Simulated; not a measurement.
Computed with an electronic-structure code (plane waves, PAW, 420 eV cutoff): PBEsol, scalar-relativistic, no spin polarisation, 8×8×8 k-mesh, Gaussian smearing of 0.05 eV; PAW files: the program's generated set soft_2.

The calculation on LaX2, where X is one element, gave:

```
Space group                                           : P6/mmm (No. 191) at a tolerance of 0.01 Å
Conventional cell                                     : a = 5.003 Å, b = 5.003 Å, c = 3.475 Å, α = 90.00°, β = 90.00°, γ = 120.00°
Volume                                                : 25.11 Å³/atom
Band gap                                              : zero (metallic)
Density of states at the Fermi level                  : 0.71 states/(eV·atom)
f electrons (orthogonalised atomic orbitals)          : La 0.24
Formation energy from the elements (0 K, uncorrected) : -0.59 eV/atom
Bulk modulus (Birch–Murnaghan)                        : 59 GPa
```

Sites: La on 1a, X on 2d.

Problem. Which element is X?
A. Tl
B. Pt
C. Hg
D. Au

Solution. C. X is Hg, so the compound is LaHg2.

The chain of runs began from a cell as deposited in COD, expanded in volume.

No spin–orbit coupling, a notable omission for heavy elements.

Wall-clock times with 3 atoms in the input, where recorded: PBEsol fixed-volume relaxation (4 runs), 11 to 15 s each; PBEsol single point, 20 s. They ran on 4 threads (processor not recorded). This isn't a like-for-like benchmark. The program was a development build.
